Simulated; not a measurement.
AlAs under changes of volume

One of the cells (22.813 Å³/atom); the others are scaled copies at fixed shape and fractional positions:

```xyz
4
Lattice="4.0024 0.0000 0.0000 -2.0012 3.4662 0.0000 0.0000 0.0000 6.5778" Properties=species:S:1:pos:R:3 pbc="T T T"
As    2.0012    1.1554    5.7577
As    0.0000    2.3108    2.4688
Al    2.0012    1.1554    3.2934
Al    0.0000    2.3108    0.0045
```

Measurements of this composition are mostly on another form, of space group No. 216.

| Property | Result |
| --- | --- |
| Program | unnamed code |
| Functional | PBEsol |
| Potentials or basis | all-electron LAPW, scalar-relativistic |
| Cutoff | 234 eV (chosen from the basis error) |
| Basis error allowed | 0.002 eV/atom |
| k mesh | 8 × 8 × 4 |
| Occupations | fermi-dirac, width 0.05 eV |
| Spin | no spin polarisation |

```csv
volume (Å³/atom),energy over the lowest point (meV/atom),pressure (GPa),gap on the mesh (eV),largest force (eV/Å)
21.445,21.03,5.2,1.62,0.021
21.901,9.12,3.3,1.63,0.016
22.357,2.27,1.6,1.65,0.011
22.813,0.00,0.1,1.66,0.007
23.270,?,?,?,?
23.726,7.41,-2.5,1.60,0.001
24.182,16.30,-3.7,1.49,0.005
```

Problem. What does the run at 23.270 Å³/atom give?

Solution. Energy over the lowest point 1.85 meV/atom; pressure -1.3 GPa; gap on the mesh 1.66 eV; largest force 0.003 eV/Å.

Worked out: A Birch-Murnaghan fit of order 3 (a polynomial in V^(-2/3)) to the other rows has its minimum at 22.83 Å³/atom with B0 = V·E''(V) = 72 GPa and B' = 4.2 at fixed shape and positions, which overstates the stiffness. It gives 1.85 meV/atom at 23.270 Å³/atom, against the run's 1.85, and -dE/dV = -1.3 GPa, against -1.3. A parabola through the other rows of the gap, of slope -2.01 eV per unit of ln V there, gives 1.62 eV, against the run's 1.66.

Energies are extrapolated to zero smearing.

A mesh can miss the band edges. Spin-orbit coupling on As is left out.

Run times: 7 timed runs behind this (PBEsol single point; inputs of 4 atoms) took 36 to 40 s of wall time each (median 38 s), on 2 threads of Intel Xeon at 2.5 GHz (Skylake/Cascade Lake). Launch command: `dft run input.yaml --threads 2 --pin off --max-ram 6144MiB --backend cpu --events-out ev --progress --plain --runs-dir out`. The hosts were shared, so the times are rough. The program was a development build.
